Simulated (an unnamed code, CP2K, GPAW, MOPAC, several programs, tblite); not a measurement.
# What cheap methods get right for WSe2, part 2 of 2

Aim: run WSe2 through methods of unlike cost and see what each gets, and at what price.

Several programs; a static lattice, no spin polarisation.

### 6 PBE/SZV (small basis, CP2K 2026.2)

File run.inp:

```
&GLOBAL
 PROJECT run
 RUN_TYPE ENERGY_FORCE
 PRINT_LEVEL LOW
&END GLOBAL
&FORCE_EVAL
 METHOD QS
 STRESS_TENSOR ANALYTICAL
 &DFT
  BASIS_SET_FILE_NAME BASIS_MOLOPT
  POTENTIAL_FILE_NAME GTH_POTENTIALS
  &QS
   EXTRAPOLATION USE_GUESS
  &END QS
  &MGRID
   CUTOFF 350
   REL_CUTOFF 50
  &END MGRID
  &XC
   &XC_FUNCTIONAL PBE
   &END XC_FUNCTIONAL
  &END XC
  &KPOINTS
   SCHEME MONKHORST-PACK 5 5 3
   SYMMETRY F
   FULL_GRID F
  &END KPOINTS
  &SCF
   ADDED_MOS 12
   EPS_SCF 1e-6
   MAX_SCF 80
   &DIAGONALIZATION
   &END DIAGONALIZATION
   &MIXING
    METHOD BROYDEN_MIXING
    ALPHA 0.3
   &END MIXING
   &SMEAR
    METHOD FERMI_DIRAC
    ELECTRONIC_TEMPERATURE [K] 232
   &END SMEAR
   &PRINT
    &ITERATION_INFO
    &END ITERATION_INFO
   &END PRINT
  &END SCF
  &PRINT
   &BAND_STRUCTURE
    FILE_NAME bands.bs
    ADDED_MOS 6
    &KPOINT_SET
     UNITS B_VECTOR
     SPECIAL_POINT 0.00000000 0.00000000 0.00000000
     NPOINTS 0
    &END KPOINT_SET
    &KPOINT_SET
     UNITS B_VECTOR
     SPECIAL_POINT 0.50000000 0.00000000 0.00000000
     NPOINTS 0
    &END KPOINT_SET
    &KPOINT_SET
     UNITS B_VECTOR
     SPECIAL_POINT 0.33333333 0.33333333 0.00000000
     NPOINTS 0
    &END KPOINT_SET
    &KPOINT_SET
     UNITS B_VECTOR
     SPECIAL_POINT 0.00000000 0.00000000 0.50000000
     NPOINTS 0
    &END KPOINT_SET
    &KPOINT_SET
     UNITS B_VECTOR
     SPECIAL_POINT 0.50000000 0.00000000 0.50000000
     NPOINTS 0
    &END KPOINT_SET
    &KPOINT_SET
     UNITS B_VECTOR
     SPECIAL_POINT 0.33333333 0.33333333 0.50000000
     NPOINTS 0
    &END KPOINT_SET
    &KPOINT_SET
     UNITS B_VECTOR
     SPECIAL_POINT 0.17968700 0.17968800 0.00000000
     NPOINTS 0
    &END KPOINT_SET
    &KPOINT_SET
     UNITS B_VECTOR
     SPECIAL_POINT 0.25000000 0.00000000 0.00000000
     NPOINTS 0
    &END KPOINT_SET
    &KPOINT_SET
     UNITS B_VECTOR
     SPECIAL_POINT 0.00000000 0.25000000 0.00000000
     NPOINTS 0
    &END KPOINT_SET
    &KPOINT_SET
     UNITS B_VECTOR
     SPECIAL_POINT 0.00000000 0.00000000 0.25000000
     NPOINTS 0
    &END KPOINT_SET
    &KPOINT_SET
     UNITS B_VECTOR
     SPECIAL_POINT 0.25000000 0.25000000 0.00000000
     NPOINTS 0
    &END KPOINT_SET
    &KPOINT_SET
     UNITS B_VECTOR
     SPECIAL_POINT 0.25000000 0.00000000 0.25000000
     NPOINTS 0
    &END KPOINT_SET
    &KPOINT_SET
     UNITS B_VECTOR
     SPECIAL_POINT 0.00000000 0.25000000 0.25000000
     NPOINTS 0
    &END KPOINT_SET
    &KPOINT_SET
     UNITS B_VECTOR
     SPECIAL_POINT 0.25000000 0.25000000 0.25000000
     NPOINTS 0
    &END KPOINT_SET
   &END BAND_STRUCTURE
  &END PRINT
 &END DFT
 &SUBSYS
  &CELL
   A 3.29973807 0.00000000 0.00000000
   B -1.64986904 2.85765700 0.00000000
   C 0.00000000 0.00000000 13.14969497
  &END CELL
  &COORD
   SCALED
   W 0.66666667 0.33333333 0.25001159
   W 0.33333333 0.66666667 0.74998841
   Se 0.33333333 0.66666667 0.37666591
   Se 0.66666667 0.33333333 0.87664290
   Se 0.33333333 0.66666667 0.12335710
   Se 0.66666667 0.33333333 0.62333409
  &END COORD
  &KIND W
   BASIS_SET SZV-MOLOPT-SR-GTH
   POTENTIAL GTH-PBE
  &END KIND
  &KIND Se
   BASIS_SET SZV-MOLOPT-SR-GTH
   POTENTIAL GTH-PBE
  &END KIND
 &END SUBSYS
 &PRINT
  &STRESS_TENSOR
  &END STRESS_TENSOR
  &FORCES
  &END FORCES
 &END PRINT
&END FORCE_EVAL
```

On the command line:

```console
> cp2k.psmp -i run.inp
```

Standard output (excerpt; [...] marks lines left out):

```text
CP2K| version string:                                       CP2K version 2026.2
[...]
                             - Atoms:                                          6
[...]
                             - Spherical basis functions:                     36
[...]
 Number of electrons:                                                         52
[...]
     1 NoMix/Diag. 0.30E+00     1.52918884      -175.0434938370 -1.75E+02
[...]
    13 Broy./Diag. 0.30E+00     0.00000035      -173.9991006096  4.83E-06
  *** SCF run converged in    13 steps ***
[...]
  Overlap energy of the core charge distribution:               0.00000002553097
  Self energy of the core charge distribution:               -284.43021706525235
  Core Hamiltonian energy:                                     64.85453802518512
  Hartree energy:                                              69.76938135741844
  Exchange-correlation energy:                                -24.19280295247098
  Electronic entropic energy:                                  -0.00000000000021
  Fermi energy:                                                 0.32847983534182
  Total energy:                                              -173.99910060958896
  Total energy (extrapolated to T->0):                       -173.99910060958885
[...]
 ENERGY| Total FORCE_EVAL ( QS ) energy [hartree]           -173.999099642025811
 FORCES| Atomic forces [hartree/bohr]
 FORCES|   Atom     x               y               z               |f|
 FORCES|      1 -1.49163449E-08 -2.21738057E-09 -1.85379470E-06   1.85385604E-06
 FORCES|      2  1.49163321E-08  1.05891020E-09  1.86245995E-06   1.86251998E-06
 FORCES|      3  6.64769096E-09 -1.53659263E-09  2.97257377E-02   2.97257377E-02
 FORCES|      4 -6.64933038E-09  2.11390486E-09  2.97312570E-02   2.97312570E-02
 FORCES|      5  6.64932612E-09 -1.62141608E-09 -2.97312600E-02   2.97312600E-02
 FORCES|      6 -6.64769333E-09  2.20256316E-09 -2.97257434E-02   2.97257434E-02
 FORCES| Sum    -1.94394887E-14 -1.10545264E-14  4.29371816E-13
 FORCES| Total atomic force                                       4.29953780E-13
[...]
```

Gap 0.85 eV; pressure 14.4 GPa.

Further single points at scaled volumes (the reference cell, shape and fractional coordinates held; logs not shown):

```tsv
volume (Å³/atom)	energy (meV/atom, from the lowest)
18.19	511.4
19.43	248.5
20.67	93.4
21.91	17.5
23.15	0.0
```

A third-order Birch-Murnaghan fit gives V₀ = 22.97 Å³ an atom and B₀ = 108 GPa, with shape and fractional coordinates held. In a layered crystal such scaling stretches the stiff bonds within the layers too, so it hides the weak binding between them.

### 7 coarse PBE (low cutoff and mesh, the unnamed code)

File input.yaml:

```yaml
crystal:
  lattice:
    - [3.2997380709, 0.0, 0.0]
    - [-1.6498690355, 2.8576569952, 0.0]
    - [0.0, 0.0, 13.1496949692]
  atoms:
    - { symbol: W, position: [0.6666666667, 0.3333333333, 0.2500115869] }
    - { symbol: W, position: [0.3333333333, 0.6666666667, 0.7499884131] }
    - { symbol: Se, position: [0.3333333333, 0.6666666667, 0.376665911] }
    - { symbol: Se, position: [0.6666666667, 0.3333333333, 0.8766428987] }
    - { symbol: Se, position: [0.3333333333, 0.6666666667, 0.1233571013] }
    - { symbol: Se, position: [0.6666666667, 0.3333333333, 0.623334089] }
kpoints:
  mp_grid: { grid: [6, 6, 2] }
  band_path:
    path:
      - [0.0, 0.0, 0.0]
      - [0.5, 0.0, 0.0]
      - [0.3333333333, 0.3333333333, 0.0]
      - [0.0, 0.0, 0.5]
      - [0.5, 0.0, 0.5]
      - [0.3333333333, 0.3333333333, 0.5]
      - [0.179687, 0.179688, 0.0]
    npoints: 1
hamiltonian:
  xc: pbe
scf:
  occupations: { method: fermi_dirac, width: 0.02 }
  n_extra_bands: 5
output:
  forces: true
  stress: true
  eigenvalues: true
basis:
  ecutwfc: 260
```

On the command line:

```console
> dft run input.yaml --threads 2 --pin off --max-ram 3686MiB --backend cpu --events-out ev --progress --plain --runs-dir out
```

Standard output (excerpt; [...] marks lines left out):

```text
Warning: basis.ecutwfc = 260 eV is below the records' recommended 420 eV, and the density's cutoff is lower with it unless basis.ecutrho_ratio is high enough to keep the records' density cutoff: compare with a run at a higher cutoff
Warning: RAYON_NUM_THREADS=2 ignored (pool sized by the plan → 2); use --threads N
scf.n_extra_bands = 5 over 46 filled bands (N_el = 92.0): the run solves 51 bands
[...]
Pseudopotentials: kind: paw
Pseudopotential: W, paw, valence charge 14, recommended cutoff 420 eV (normal), W.paw
Pseudopotential: Se, paw, valence charge 16, recommended cutoff 420 eV (normal), Se.paw
Functional definition: PBE
[...]
Crystal: 6 atoms, lattice volume = 123.995 Å³
Basis set: ecut = 260 eV, 1205 PW (Γ), exchange–correlation on 36×36×144 points (8 copies of the dense FFT grid, shifted against one another)
Bands: 51, of which v1, the nominal top of the filled ones, is band 46 counted from 1 (45 counted from 0)
Symmetry: 12 space group operations
Space group: P-3m1 (ITA 164), of the structure as read, at distance tolerance 5.0e-5 Å
k-points: 14 of 72
[...]
SCF iter   1: F=—  HF=-42647.644440 eV  |F-HF|=—  |Δ(HF+E_count)|=         —  Δρ=9.25e-3  dr2=3.57e-2  ethr=1.77e-3  ⟨swp⟩=6.2  Hψ=2912  notcnv=0
[...]
SCF iter   7: F=-42647.550026 eV  HF=-42647.550026 eV  |F-HF|=1.19e-8  |Δ(HF+E_count)|=   3.16e-7  Δρ=4.68e-6  dr2=7.33e-8  ethr=1.09e-10  ⟨swp⟩=6.1  Hψ=2596  notcnv=0
[...]
NSCF: frozen V_eff on 7 k-points
SCF converged after 7 iterations
Free energy (F): -42647.550026 eV
[...]
E sigma→0 (E₀):  -42647.550026 eV
Fermi energy:    13.078428 eV
[...]
--- Forces (eV/Å), atoms counted from 1 ---
  atom   1  W     -0.00000000     0.00000000    -0.00008649
  atom   2  W      0.00000000    -0.00000000     0.00008649
  atom   3  Se     0.00000000    -0.00000000     0.26218708
  atom   4  Se     0.00000000    -0.00000000     0.26223189
  atom   5  Se    -0.00000000     0.00000000    -0.26223189
  atom   6  Se    -0.00000000     0.00000000    -0.26218708
[...]
--- Stress (GPa, compression-positive) ---
        2.739129       0.000000      -0.000000
        0.000000       2.739129       0.000000
       -0.000000       0.000000       4.134320
  P = ⅓ Tr σ = 3.2042 GPa (32.042 kbar)
--- Band table (eV; the first three rows and the last of 14) ---
[...]
```

Run time: 3.1 s. Hardware: 2 threads of Intel Xeon Platinum 8488C (Sapphire Rapids), shared host; peak memory 0.41 GiB.

Gap 1.04 eV; pressure 3.2 GPa.

Further single points at scaled volumes (the reference cell, shape and fractional coordinates held; logs not shown):

```tsv
volume (Å³/atom)	energy (meV/atom, from the lowest)
19.01	107.4
19.84	37.3
20.67	6.8
21.49	0.0
22.32	16.5
23.15	64.2
```

No fit is made from these points.

### 8 r2SCAN (plane waves, the unnamed code)

Changes to input.yaml since step 7:

```diff
@@ -13,3 +13,3 @@
 kpoints:
-  mp_grid: { grid: [6, 6, 2] }
+  mp_grid: { grid: [12, 12, 2] }
   band_path:
@@ -25,5 +25,5 @@
 hamiltonian:
-  xc: pbe
+  xc: r2scan
 scf:
-  occupations: { method: fermi_dirac, width: 0.02 }
+  occupations: { method: fixed }
   n_extra_bands: 5
@@ -33,3 +33 @@
   eigenvalues: true
-basis:
-  ecutwfc: 260
```

On the command line:

```console
> dft run input.yaml --threads 2 --pin off --max-ram 3686MiB --backend cpu --events-out ev --progress --plain --runs-dir out
```

Standard output (excerpt; [...] marks lines left out):

```text
Warning: RAYON_NUM_THREADS=2 ignored (pool sized by the plan → 2); use --threads N
scf.n_extra_bands = 5 over 46 filled bands (N_el = 92.0): the run solves 51 bands
[...]
[... 1 set-up line as earlier in the session ...]
Pseudopotential: W, paw, valence charge 14, recommended cutoff 500 eV (meta_gga), W.paw
Pseudopotential: Se, paw, valence charge 16, recommended cutoff 500 eV (meta_gga), Se.paw
Functional definition: r2SCAN
[...]
Crystal: 6 atoms, lattice volume = 123.995 Å³
Basis set: ecut = 500 eV, 3107 PW (Γ), exchange–correlation on 100×100×384 points (64 copies of the dense FFT grid, shifted against one another)
Bands: 51, of which v1, the nominal top of the filled ones, is band 46 counted from 1 (45 counted from 0)
[... 2 set-up lines as earlier in the session ...]
k-points: 38 of 288
[...]
SCF iter   8: F=-42710.755174 eV  HF=-42710.755174 eV  |F-HF|=3.54e-9  |Δ(HF+E_count)|=   1.16e-8  Δρ=1.95e-6  dr2=4.88e-9  dr2_τ=2.78e-10  ethr=1.09e-10  ⟨swp⟩=3.0  Hψ=6733  notcnv=0
[...]
NSCF: frozen V_eff on 7 k-points
SCF converged after 8 iterations
Free energy (F): -42710.755174 eV
[...]
E sigma→0 (E₀):  -42710.755174 eV
Fermi energy:    12.421620 eV
[...]
--- Forces (eV/Å), atoms counted from 1 ---
  atom   1  W     -0.00000000     0.00000000    -0.00008884
  atom   2  W      0.00000000    -0.00000000     0.00008884
  atom   3  Se     0.00000000    -0.00000000    -0.03844924
  atom   4  Se     0.00000000     0.00000000    -0.03825660
  atom   5  Se    -0.00000000    -0.00000000     0.03825660
  atom   6  Se    -0.00000000     0.00000000     0.03844924
[...]
--- Stress (GPa, compression-positive) ---
        1.361859       0.000000      -0.000000
        0.000000       1.361859       0.000000
       -0.000000       0.000000       1.203370
  P = ⅓ Tr σ = 1.3090 GPa (13.090 kbar)
--- Band table (eV; the first three rows and the last of 38) ---
[...]
```

It took 17 s on 2 threads of Intel Xeon Platinum 8488C (Sapphire Rapids), shared host; peak memory 0.81 GiB.

Gap 1.14 eV; pressure 1.3 GPa.

### 9 GLLB-SC (GPAW): no result

File run.py:

```python
import json
from ase import Atoms
from gpaw import GPAW, PW, FermiDirac

atoms = Atoms(['W', 'W', 'Se', 'Se', 'Se', 'Se'],
              cell=[[3.29973807, 0.0, 0.0], [-1.64986904, 2.857657, 0.0], [0.0, 0.0, 13.14969497]],
              scaled_positions=[[0.666666667, 0.333333333, 0.250011587], [0.333333333, 0.666666667, 0.749988413], [0.333333333, 0.666666667, 0.376665911], [0.666666667, 0.333333333, 0.876642899], [0.333333333, 0.666666667, 0.123357101], [0.666666667, 0.333333333, 0.623334089]],
              pbc=True)
calc = GPAW(mode=PW(400), xc='GLLBSC', kpts={'size': (6, 6, 2), 'gamma': True},
            occupations=FermiDirac(0.02), maxiter=100, legacy_gpaw=True, txt='gpaw.txt')
atoms.calc = calc
res = {'energy': atoms.get_potential_energy(force_consistent=True)}
res['electrons'] = calc.get_number_of_electrons()
res['k'] = calc.get_ibz_k_points().tolist()
res['levels'] = [calc.get_eigenvalues(kpt=i).tolist() for i in range(len(res['k']))]
points = [[0.0, 0.0, 0.0], [0.5, 0.0, 0.0], [0.333333, 0.333333, 0.0], [0.0, 0.0, 0.5], [0.5, 0.0, 0.5], [0.333333, 0.333333, 0.5], [0.179687, 0.179688, 0.0]]
bands = calc.fixed_density(kpts=points, symmetry='off', nbands=round(res['electrons']) // 2 + 6, convergence={'bands': -2}, txt='bands.txt')
res['points'] = [bands.get_eigenvalues(kpt=i).tolist() for i in range(len(points))]
homo, lumo = bands.get_homo_lumo()
potential = calc.hamiltonian.xc.response.calculate_discontinuity_potential(homo, lumo)
res['discontinuity'] = bands.hamiltonian.xc.response.calculate_discontinuity(potential)
json.dump(res, open('results.json', 'w'))
print('free energy (eV):', round(res['energy'], 5))
```

On the command line:

```console
> python run.py
```

Standard output:

```text
[... start of the log left out ...]
XC:             -48.572295
Entropy (-ST):   -0.000000
Local:           +0.769195
SIC:             +0.000000
--------------------------
Free energy:    -43.644330
Extrapolated:   -43.644330

GLLBSC response reference energy: 7.47958 eV (from HOMO)

Showing only first 2 kpts
 Kpt  Band  Eigenvalues  Occupancy
  0    24      6.50604    2.00000
  0    25      7.47974    2.00000
  0    26     10.22559    0.00000
  0    27     10.22560    0.00000

  1    24      7.26078    2.00000
  1    25      7.26093    2.00000
  1    26     10.23081    0.00000
  1    27     10.23082    0.00000

Fermi level: 8.21997

Gap: 1.166 eV
Transition (v -> c):
  (s=0, k=0, n=25, [0.00, 0.00, 0.00]) -> (s=0, k=22, n=26, [0.33, -0.17, 0.00])
Direct/indirect transitions are different
Direct gap: 1.471 eV
Transition at: (s=0, k=28, n=25, [0.33, 0.33, 0.00])

gpaw.KohnShamConvergenceError: Did not converge!  See text output for help.
```

The run did not converge.

### 10 All methods side by side

Run the same way but not shown above: PBE.

Gap and time are those of the single point on the reference cell; the volume comes from each method's relaxation, or else from its energy curve; the modulus is at fixed shape. Times are rough (shared host).

```tsv
method	kind	gap (eV)	volume (Å³/atom)	B₀ (GPa)	atoms computed	CPU time
PM7	semi-empirical	–	–	–	54	–
GFN1-xTB (tblite)	tight binding	1.99	20.28	124	54	–
GFN2-xTB (tblite)	tight binding	0.92	21.01	74	54	–
PBE/DZVP	small basis	1.03	21.27	128	6	–
PBE/SZV	small basis	0.85	22.97	108	6	–
coarse PBE	low cutoff and mesh	1.04	–	–	6	5.2 s
PBE	plane waves	1.02	–	–	6	12 s
r2SCAN	plane waves	1.14	–	–	6	32 s
```

### 11 What came out

The summary covers parts 1 to 2.

| quantity | value |
| --- | --- |
| r2SCAN | gap 1.14 eV |
| gap: nearest and farthest of the other methods | PBE/DZVP, coarse PBE (about 0.11 eV off); GFN1-xTB (tblite) (+0.85 eV) |

For the gap (full PBE left aside), PBE/DZVP, coarse PBE tie for nearest to r2SCAN; GFN1-xTB (tblite) is farthest. A minimal basis or a coarse cutoff and mesh shifts results by its own error, so closeness to r2SCAN can be chance. Cluster runs see only the k-points that fold onto the zone centre, so their gaps can miss the band edges. PM7 ended in an unphysical state and is left out of the comparison. No r2SCAN modulus is at hand, so moduli aren't ranked. r2SCAN is a yardstick, not the truth: it usually gives gaps below the measured ones. Spin-orbit coupling is left out throughout. A measured gap of WSe2 is 1.3 eV (indirect; “Time-resolved XUV ARPES with tunable 24–33 eV laser pulses at 30 meV resolution”, 2019, pmc:6684652); the calculated 1.14 eV misses it by -0.16 eV. That value is r2SCAN's. Of all methods here r2SCAN lies nearest to the measured gap (1.14 eV).
